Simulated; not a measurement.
Electronic bands of the LiPt (0 0 1) slab, simulated with the program.

Miller indices refer to the conventional cell of P-6m2 (No. 187), a = 2.720 Å, b = 2.720 Å, c = 4.206 Å, α = 90.00°, β = 90.00°, γ = 120.00°.

The slab has 6 planes, was cut to end in Pt at the top (+c) and Li at the bottom, and its atoms stand where a relaxation without spin-orbit coupling left them. Listed are levels within 1.2 eV of the Fermi level, the 22 nearest at most. Weights are Löwdin projections on the datasets' atomic orbitals, as shares of the full norm: they are low for levels that spill into the vacuum or into shells that a dataset lacks. Two planes next to each face count as outer, 4 of 6 in all, so a level spread evenly over the slab has a weight near 0.67.

```yaml
crystal:
  lattice:
    - [2.71960, 0.00000, 0.00000]
    - [-1.35980, 2.35524, 0.00000]
    - [0.00000, 0.00000, 25.51588]
  atoms:
    - { symbol: Li, position: [0.00000, 0.00000, 0.29634] }
    - { symbol: Pt, position: [0.66667, 0.33333, 0.37472] }
    - { symbol: Li, position: [0.00000, 0.00000, 0.45841] }
    - { symbol: Pt, position: [0.66667, 0.33333, 0.54007] }
    - { symbol: Li, position: [0.00000, 0.00000, 0.62608] }
    - { symbol: Pt, position: [0.66667, 0.33333, 0.70438] }
```

All numbers below come from an electronic-structure code, DFT PBEsol, scalar-relativistic, plane waves, PAW.

Settings: cutoff 420 eV, Γ-centred mesh 15×15×1 on the computed 6-atom cell, Gaussian smearing of 0.10 eV; no spin polarisation. A dipole correction removes the field between periodic images along c.

Command
```bash
dft run input.yaml --threads 2 --pin off --max-ram 5632MiB --backend cpu --events-out ev --progress --plain --runs-dir out
```

27 s on 2 threads of Arm Neoverse V2, with other jobs on the host, peak memory 0.54 GiB

Levels at M (0.500, 0.000), in eV from the Fermi level, with weights (averaged over levels within 1.5 meV, which needn't be degenerate by symmetry):
```csv
level,outer two planes of both faces
-0.794,1.00
0.143,0.21
0.423,1.00
0.473,0.19
0.475,0.00
```

Levels at Γ (0.000, 0.000), in eV from the Fermi level, with weights (averaged over levels within 1.5 meV, which needn't be degenerate by symmetry):
| level | levels within 1.5 meV | outer two planes of both faces |
| --- | --- | --- |
| -1.111 | 2 | 0.99 |
| -1.079 | 1 | 0.77 |
| -0.967 | 2 | 0.01 |
| -0.096 | 1 | 0.30 |
| -0.041 | 2 | 1.00 |
| 0.989 | 1 | 0.23 |

At K no level lies in this window.

Bands cross the Fermi level. With 6 planes the outer ones are most of the slab, so weights don't single out surface states. The work function of the top face is 5.78 eV. Spin-orbit coupling is left out, which matters for the bands of heavy elements.
